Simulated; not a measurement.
Input and command of a calculation (plane waves; scalar-relativistic PAW potentials unless the input names others):

```yaml
crystal:
  lattice:
    - [-0.8967068099, 1.7934136198, 1.7934136198]
    - [1.7934136198, -0.8967068099, 1.7934136198]
    - [1.7934136198, 1.7934136198, -0.8967068099]
  atoms:
    - { symbol: Mg, position: [0.0, 0.0, 0.0] }
    - { symbol: O, position: [0.5, 0.5, 0.5] }
basis:
  ecutwfc: 420
kpoints:
  mp_grid: { grid: [10, 9, 11] }
hamiltonian:
  xc: pbe
scf:
  occupations: { method: gaussian, width: 0.05 }
  max_iter: 75
output:
  forces: true
  eigenvalues: true
  stress: true
```

```bash
dft run input.yaml --threads 1 --pin off --max-ram 2560MiB --backend cpu --events-out ev --progress --plain --runs-dir out
```

Abridged log:
```
Warning: crystal.symmetry: narrowed to the stabiliser of the k-point mesh — unitary ops 48 → 8; excluded 40 operations that carry a point of the 10×9×11 mesh (shift [0, 0, 0]) off the mesh (the run samples exactly the mesh kpoints.mp_grid names, as under crystal.symmetry.detect: false, and its converged state has the mesh's symmetry, not the crystal's; ε∞, the Born charges and the force constants of a linear response (`dielectric:` by the response, `phonons.method: dfpt`) are averaged over those of the crystal's operations that the state keeps within a tolerance, where `mesh_tensors`, `unavera ...
Basis set: ecut = 420 eV, 389 PW (Γ), exchange–correlation on 36×36×36 points (8 copies of the dense FFT grid, shifted against one another)
Bands: 12, of which v1, the nominal top of the filled ones, is band 8 counted from 1 (7 counted from 0)
Symmetry: 8 space group operations
k-points: 180 of 990
SCF iter   1: F=—  HF=-2492.626795 eV  |F-HF|=—  |Δ(HF+E_count)|=         —  Δρ=1.36e-3  dr2=2.40e-4  ethr=1.77e-3  ⟨swp⟩=5.7  Hψ=12522  notcnv=0
SCF iter   2: F=—  HF=-2492.626819 eV  |F-HF|=—  |Δ(HF+E_count)|=   2.40e-5  Δρ=1.30e-3  dr2=3.07e-4  ethr=1.50e-6  ⟨swp⟩=3.1  Hψ=5253  notcnv=0
SCF iter   3: F=—  HF=-2492.626815 eV  |F-HF|=—  |Δ(HF+E_count)|=   3.28e-6  Δρ=6.02e-4  dr2=6.66e-5  ethr=1.50e-6  ⟨swp⟩=1.9  Hψ=2478  notcnv=0
SCF iter   4: F=—  HF=-2492.626857 eV  |F-HF|=—  |Δ(HF+E_count)|=   4.12e-5  Δρ=9.50e-5  dr2=7.75e-7  ethr=4.16e-7  ⟨swp⟩=2.0  Hψ=2709  notcnv=0
SCF iter   5: F=—  HF=-2492.626856 eV  |F-HF|=—  |Δ(HF+E_count)|=   6.83e-8  Δρ=3.65e-5  dr2=1.98e-7  ethr=4.84e-9  ⟨swp⟩=1.8  Hψ=2666  notcnv=0
SCF iter   6: F=-2492.626856 eV  HF=-2492.626856 eV  |F-HF|=2.15e-8  |Δ(HF+E_count)|=   4.93e-8  Δρ=1.26e-5  dr2=2.52e-8  ethr=6.25e-10  ⟨swp⟩=4.3  Hψ=7091  notcnv=0
SCF 1 converged in 6 iterations: F = -2492.626856 eV  dr2 = 2.52e-8
SCF converged after 6 iterations
Free energy (F): -2492.626856 eV
Harris-Foulkes:  -2492.626856 eV  (|F-HF|=2.15e-8)
Internal energy: -2492.626856 eV  (E = F + TS)
E sigma→0 (E₀):  -2492.626856 eV
Fermi energy:    10.178091 eV
--- Forces (eV/Å), atoms counted from 1 ---
  atom   1  Mg     0.00000000     0.00000000     0.00000000
  atom   2  O      0.00000000     0.00000000     0.00000000
--- Stress (GPa, compression-positive) ---
       -4.388079      -0.000825       0.001025
       -0.000825      -4.388692      -0.000201
        0.001025      -0.000201      -4.387767
  P = ⅓ Tr σ = -4.3882 GPa (-43.882 kbar)
```

One setting here is unusual or wrong in general: a mesh that breaks the symmetry (kpoints.mp_grid.grid: [10, 10, 10] → [10, 9, 11]). For this cell it did little harm to the result: the run converged in 6 SCF iterations (reference: 6) with an energy at zero smearing 0.05 meV/atom below the reference's, pressure -4.39 GPa, largest force 0.000 eV/Å, gap on the mesh 1.99 eV. The program drops the symmetry operations that the mesh breaks, which leaves more k-points to solve, 180 here. A reference run from the same start on usual settings converged with pressure -4.39 GPa, largest force 0.000 eV/Å, gap on the mesh 1.98 eV.

Time: 1.5 s on 1 thread of Intel(R) Xeon(R) Platinum 8488C (Sapphire Rapids), on a shared host, peak memory 0.33 GiB.